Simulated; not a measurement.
## Random displacements in CdTe

These are results of DFT r2SCAN, scalar-relativistic, plane waves, PAW, not measurements. The runs took a 300 eV cutoff, a Γ-centred 2×2×2 mesh and Gaussian smearing (0.05 eV). The mesh is coarse. Spin–orbit coupling is left out, which matters for the heavy elements here. The cutoff lies under the one recommended for these potentials. No spin polarisation. Energies are free energies at this smearing, counted from the undisturbed cell; pressure is positive in compression.

The undisturbed cell (as given, not relaxed at this level):

```
CELL_PARAMETERS angstrom
6.41000 0.00000 0.00000
0.00000 -6.41000 0.00000
0.00000 0.00000 -6.41000
ATOMIC_POSITIONS crystal
Cd 0.00000 0.50000 0.50000
Cd 0.50000 0.00000 0.50000
Cd 0.50000 0.50000 0.00000
Cd 0.00000 0.00000 0.00000
Te 0.75000 0.75000 0.75000
Te 0.25000 0.25000 0.75000
Te 0.25000 0.75000 0.25000
Te 0.75000 0.25000 0.25000
```

The atoms are displaced (Å, in the unstrained cell):

```
atom ux uy uz
 Cd1  -0.018   0.007  -0.029
 Cd2  -0.070   0.019  -0.004
 Cd3  -0.007  -0.001  -0.006
 Cd4  -0.026  -0.039   0.045
 Te5   0.085   0.018   0.004
 Te6   0.040   0.019   0.018
 Te7   0.006  -0.005   0.028
 Te8  -0.009  -0.017  -0.056
```

Strain (Voigt, engineering shear): (-0.0147, 0.0331, -0.1435, -0.0079, -0.1078, 0.0063).

(1) What are the energy change, the stress and the forces?

Answers

(1) ΔE = 334.8 meV/atom; stress (xx, yy, zz, yz, xz, xy; compression positive) (15.29, 14.35, 14.15, 2.73, 8.87, 0.36) GPa; gap on the mesh 1.04 eV.
| atom | Fx (eV/Å) | Fy | Fz |
| --- | --- | --- | --- |
| Cd1 | 0.87 | 1.88 | 0.45 |
| Cd2 | 0.91 | 2.03 | 0.30 |
| Cd3 | 0.41 | 1.45 | 0.13 |
| Cd4 | 0.03 | 1.42 | -0.36 |
| Te5 | -1.13 | -1.98 | -0.35 |
| Te6 | -0.46 | -2.21 | -0.34 |
| Te7 | -0.49 | -1.43 | 0.03 |
| Te8 | -0.15 | -1.18 | 0.13 |

Cost: 1 run of about 0.2 core-minutes, on Intel Xeon Platinum 8259CL (Skylake/Cascade Lake) (shared hosts).